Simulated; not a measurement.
The elements of this relaxed crystal are hidden behind letters.

```
lattice vectors (Å)
  -1.9319    1.9319    3.0562
   1.9319   -1.9319    3.0562
   1.9319    1.9319   -3.0562
fractional positions
X 0.9984 0.9984 0.0000
Z 0.4296 0.4296 0.0000
```

All numbers below come from DFT PBE, scalar-relativistic, plane waves, PAW. Cutoff 420 eV, Γ-centred 20×20×20 mesh (2-atom cell), Gaussian smearing of 0.10 eV, no spin polarisation.

| Item | Value |
| --- | --- |
| Space group | I4mm (No. 107) |
| Conventional cell | a = 3.864 Å, c = 6.112 Å |
| Volume per atom | 22.81 Å³ |
| Density | 5.45 g/cm³ |
| Formation energy | −0.03 eV/atom |
| Gap on the 20×20×20 mesh of the 2-atom cell | 0 eV (a metal) |

Energies are uncorrected and count from the elements' standard states at the same level.

Task: X is a p-block element of period 5 and Z is a p-block element of period 3. Which elements are they?

Result: X = Sn, Z = P, so the formula is SnP. Density times volume gives a mean mass of 5.45 × 22.81/1.6605 = 74.9 u per atom, and this set has 74.8 u. Sn has 5 P at 2.64–2.76 Å; P is surrounded by 5 Sn at 2.64–2.76 Å. Other sets within the hints have nearly the same mass, so mass alone doesn't settle it; this one was computed.

An odd number of electrons in the primitive cell allows no gap without spin; a larger cell or a magnetic state could open one. The cell is a metal run without spin; a magnetic state may lie lower. A later test with randomly moved atoms ended 2 meV/atom lower on a coarse mesh, in Fmm2 at a loose tolerance, which is no clear verdict on its stability.

Wall-clock times with 2 atoms in the input, where recorded: PBE single point, 2.6 s; PBE cell relaxation (2 runs), 14 s to 3.7 min each. They ran on one thread of Intel Xeon at 2.7 GHz. Launch command: `dft run input.yaml --threads 1 --pin off --max-ram 2560MiB --backend cpu --events-out ev --progress --plain --runs-dir out`. The times give a sense of scale, and aren't a controlled comparison. The hosts were shared, so the times are rough. The program was a development build.
